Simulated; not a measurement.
**ZrW2: reading a single point**

```
W Zr
1.0
     0.00000    3.86608    3.86608
     3.86608    0.00000    3.86608
     3.86608    3.86608    0.00000
W Zr
4 2
Direct
  0.62500 0.62500 0.62500
  0.12500 0.62500 0.62500
  0.62500 0.62500 0.12500
  0.62500 0.12500 0.62500
  0.00000 0.00000 0.00000
  0.25000 0.25000 0.25000
```

Method: r2SCAN, no spin polarisation; PAW, plane waves to 500 eV, 6×6×6 Γ-centred mesh, fermi-dirac occupations (width 0.0105 eV), atoms fixed.

Problem. Is there a gap?

Solution. It is a metal, with about 2.5 states/eV a cell as the mean within 0.25 eV of the Fermi level, mostly W d (60 %) and Zr d (26 %).

Problem. How is the charge shared?

Solution. Bader charges in e: Zr +1.55, W -0.78. In the mean Zr gives up most and W takes most.

Problem. Are the atoms at rest?

Solution. The forces vanish by the symmetry of the sites.

Problem. What is the formation energy?

Solution. -0.11 eV an atom against the elements' usual phases (free molecules for gases, crystals otherwise, with no correction for O₂ or N₂), so it is bound against them; other compounds may still compete. Relaxing would lower it.

Origin: a database entry at a rescaled volume.

Run time: the run behind this (6 atoms in its input) took 43 s (wall time) on one thread (processor not recorded). The program was a development build.
